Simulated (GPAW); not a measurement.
Runs of GPAW 26.7.0 on Sr3SnO. It takes space group Pm-3m (No. 221, cubic). Conventional cell: a = 5.120 Å, b = 5.120 Å, c = 5.120 Å, α = 90.00°, β = 90.00°, γ = 90.00°. Around Sn (site symmetry m-3m) lie 12 Sr at 3.62 Å. Sr (site symmetry 4/mmm) is surrounded by 2 O at 2.56 Å. O (site symmetry m-3m) has 6 Sr at 2.56 Å as nearest neighbours. 

| task | level | potentials or basis | spin | eigensolver | band path | band points | spin axis theta (degrees) | spin axis phi (degrees) | gap on the mesh (eV) | pressure (GPa) | V0 of scaled cells (Å³/atom) | B0 (GPa) |
| --- | --- | --- | --- | --- | --- | --- | --- | --- | --- | --- | --- | --- |
| band structure | BLYP | PAW data sets generated in the run's folder for this functional, pw | SOC, no magnetisation | davidson | GXMGRX,MR | 80 | 90 | 45 | (d) | (b) | - | - |
| band structure | AM05 | PAW data sets generated in the run's folder for this functional, pw | SOC, no magnetisation | - | GXMGRX,MR | 60 | 54.7 | 45 | - | -0.1 | - | - |
| band structure | vdW-DF-cx | GPAW PAW data sets (gpaw-data 1.2.1), pw | SOC, no magnetisation | - | GXMGRX,MR | 60 | 90 | 0 | 0.35 | - | - | - |
| band structure | optPBE-vdW | GPAW PAW data sets (gpaw-data 1.2.1), pw | SOC, no magnetisation | - | GXMGRX,MR | 60 | 0 | 0 | (c) | - | - | - |
| band structure | RPBE | the program's PAW data sets (release 1.2.1) made for this functional, pw | SOC, no magnetisation | - | GXMGRX,MR | 60 | 90 | 0 | 0.31 | 3.5 | - | - |
| equation of state | SOGGA | PAW data sets generated in the run's folder for this functional, pw | off | - | - | - | - | - | - | - | 26.46 | (a) |
| equation of state | OLYP+D3(BJ) | PAW data sets generated in the run's folder for this functional, pw | off | davidson | - | - | - | - | - | - | 26.13 | 47 |

Alike in all rows: cell as given; k mesh 4 × 4 × 4; cutoff (eV) 800; smearing fermi-dirac 0.05 eV.

Problem. Fill in the values left out.

Solution. (a) 49; (b) 3.4; (c) 0.32; (d) 0.29.

Caveats: spin-orbit coupling was added after a scalar SCF, so levels and gaps hold it while energy, forces, pressure and moments don't (some runs); this program's spin-orbit splittings come out too wide for heavy elements (some runs); the mesh misses the band edges, which the band path finds closer together (some runs); the PAW data sets were made with another functional, which shifts forces and pressure a little (some runs).

A k mesh can miss the band edges, and rows without SOC leave out spin-orbit coupling on Sn, Sr.

Runs at the PBE level aren't shown here.

Wall times with 5 atoms in the input: RPBE band structure, 3.3 min; vdW-DF-cx band structure, 3.3 min; AM05 band structure, 3.4 min; optPBE-vdW band structure, 3.4 min; BLYP band structure, 3.6 min; SOGGA equation of state, 3.7 min; OLYP+D3(BJ) equation of state, 4.1 min. They ran on one thread of various AMD EPYC and Intel Xeon processors. Each time covers all that its run computed. The hosts were shared with other jobs.
